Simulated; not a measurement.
# Mg: stiffness from strained cells

Aim: the elastic tensor from the stress of slightly strained cells, and the moduli that follow. Runs: cell and atoms relaxed (PAW); reference run (PAW and LAPW); strain amplitude 0.04 (PAW).

Method: DFT PBEsol, frozen-core PAW and all-electron LAPW, scalar-relativistic unless said.

**The experiment to reproduce.**

Magnesium, hexagonal close-packed (P6₃/mmc)

Q: What is the spacing of the hexagonal planes?
A: STEM fringes in the Mg layers of a Mg/Co multilayer give c/2 = 0.26 ± 0.01 nm, matching bulk Mg [3]. This agrees with the hexagonal close-packed structure but is too coarse to test a computed c.

Q: How stiff is it?
A: Nanoindentation of a diamond-polished polycrystal gives a Young modulus of 38 ± 2 GPa [2], below the usual 45 GPa or so.

Q: How well does it conduct?
A: At room temperature, a film on glass has a resistivity of 5.69 ± 0.06 μΩ cm, above the usual 4.4 μΩ cm or so, probably because of surface oxide or impurities [1]. Phonons and defects supply all of this, so a static, perfect crystal would show none.

Q: What do core-level spectra show?
A: XPS of an argon-sputtered film puts Mg 2p at 48.7 eV [6], a doubtful value about 1 eV below the usual one. In ball-milled Mg(B₃H₈)₂–MgH₂, a small, broad X-ray absorption peak near 1300 eV is assigned to metallic Mg at the surface [5].

Q: How does its deposition compare with sodium's?
A: In tetrahydrofuran, cyclic voltammetry places Mg deposition 0.57 V above that of Na [4], which is not a difference of standard potentials.

Sources

[1] "The highly tunable Mg-Ni-H switchable mirror system" (2005, arXiv:cond-mat/0503147)
[2] "Enhancing Magnesium Bioactivity for Biomedical Applications: Effects of Laser Texturing and Sandblasting on Surface Properties" (2024, doi:10.3390/ma17204978)
[3] "Investigation of the thermal stability of Mg/Co periodic multilayers for EUV applications" (2011, arXiv:1112.1292)
[4] "Magnesium-Sodium Hybrid Battery With High Voltage, Capacity and Cyclability" (2018, doi:10.3389/fchem.2018.00611)
[5] "Thermal Conversion of Unsolvated Mg(B3H8)2 to BH4– in the Presence of MgH2" (2021, doi:10.1021/acsaem.1c00159)
[6] "Destabilized Passivation Layer on Magnesium-Based Intermetallics as Potential Anode Active Materials for Magnesium Ion Batteries" (2019, doi:10.3389/fchem.2019.00007)

The values used for the comparison:

From “Thermoelastic equation of state and melting of Mg metal at high pressure and high temperature”, 2019, arxiv:1909.00645, for a powder of Mg at 300 K: bulk modulus 32.5 ± 0.4 GPa.

How close the calculation comes is told below.

## (1) The system as given

Symmetry: P6_3/mmc, No. 194, hexagonal system. Conventional cell: a = 3.209 Å, b = 3.209 Å, c = 5.210 Å, α = 90.00°, β = 90.00°, γ = 120.00°. Mg (site symmetry -6m2) is surrounded by 12 Mg at 3.20 to 3.21 Å.

Structure file:

```xyz
2
Lattice="3.2093 0.0000 0.0000 -1.6047 2.7793 0.0000 0.0000 0.0000 5.2103" Properties=species:S:1:pos:R:3 pbc="T T T"
Mg    0.0000    1.8529    1.3026
Mg    1.6047    0.9264    3.9077
```

Cartesian axes are those of the input's lattice vectors. The structure goes back to a database entry.

## (2) Cell and atoms relaxed, PAW

Contents of input.yaml:

```yaml
crystal:
  lattice:
    - [3.20930000001, 0.0, 0.0]
    - [-1.60465000001, 2.77933532838, 0.0]
    - [0.0, 0.0, 5.2103]
  atoms:
    - { symbol: Mg, position: [0.333333333333, 0.666666666667, 0.25] }
    - { symbol: Mg, position: [0.666666666667, 0.333333333333, 0.75] }
kpoints:
  mp_grid: { grid: [16, 16, 8] }
scf:
  occupations: { method: fermi_dirac, width: 0.1 }
hamiltonian:
  xc: pbesol
  pseudopotentials: { kind: paw }
relax:
  f_tol: 0.002
  max_steps: 80
  cell: {}
output:
  forces: true
  stress: true
  write_density: true
  write_potential: true
  elf: true
  volumetric_format: npy
```

Run with:

```bash
dft run input.yaml --threads 1 --pin off --max-ram 2048MiB --backend cpu --events-out ev --progress --plain --runs-dir out
```

Log, cut to the lines that bear on the results:

```text
[...]
Pseudopotentials: kind: paw
Pseudopotential: Mg, paw, valence charge 10, recommended cutoff 420 eV (normal), Mg.paw
Functional definition: PBEsol
[...]
Crystal: 2 atoms, lattice volume = 46.474 Å³
Basis set: ecut = 420 eV, 941 PW (Γ), exchange–correlation on 48×48×72 points (8 copies of the dense FFT grid, shifted against one another)
Bands: 14, of which v1, the nominal top of the filled ones, is band 10 counted from 1 (9 counted from 0)
Symmetry: 24 space group operations
Space group: P63/mmc (ITA 194), of the structure as read, at distance tolerance 3.6e-5 Å
k-points: 150 of 2048
[...]
  k-point 0: bands = ["-69.8617", "-69.8583", "-36.8219", "-36.7905", "-36.7905", "-36.7857", "-36.7850", "-36.7850", "-1.2486", "4.0778", "4.5690", "16.7532", "16.7532", "16.8888"]
[...]
--- Relaxed structure (3 steps of the walk, 3 accepted, 1 SCFs on fresh bases) ---
  F+E_penalty+E_count = -3824.11267280 eV   max|allowed force component| = 2.776e-17 eV/Å   (the final SCF, on the basis selected at the relaxed cell)
  cell:  # Å, volume = 45.0560 Å³
    - [3.181640449621948, 2.8617519285590083e-12, -1.4326218075143328e-35]
    - [-1.5908202248134524, 2.7553814550793194, -5.243759755635939e-36]
    - [-2.325862151763306e-35, -6.977586455289918e-35, 5.139490724883634]
  atoms:
    - { symbol: Mg, position: [0.3333333333333333, 0.6666666666666666, 0.24999999999999997] }
    - { symbol: Mg, position: [0.6666666666666667, 0.33333333333333337, 0.7499999999999999] }
```

Wall time 10 s (1 thread of Intel Xeon Platinum 8375C at 2.90GHz (Ice Lake), shared host); peak memory 0.44 GiB.

Step by step:

```tsv
step	energy from step 1 (eV/cell)	largest force component (eV/Å)	pressure (GPa)	volume (Å³)
1	0.0000	0.0000	-1.07	46.47
2	-0.0047	0.0000	-0.23	45.36
3	-0.0049	0.0000	0.02	45.06
4	-0.0049	0.0000	0.02	45.06
```

Step 1 is the start. Step 4 repeats the geometry before on a plane-wave basis chosen anew for that cell, so the energy can jump there without any move; the table keeps such jumps.

| input's cell | before | after | change |
| --- | --- | --- | --- |
| a (Å) | 3.209 | 3.182 | -0.9 % |
| b (Å) | 3.209 | 3.182 | -0.9 % |
| c (Å) | 5.210 | 5.139 | -1.4 % |
| volume (Å³/atom) | 23.24 | 22.53 | -3.1 % |

(Part 1 of 3 ends here.)
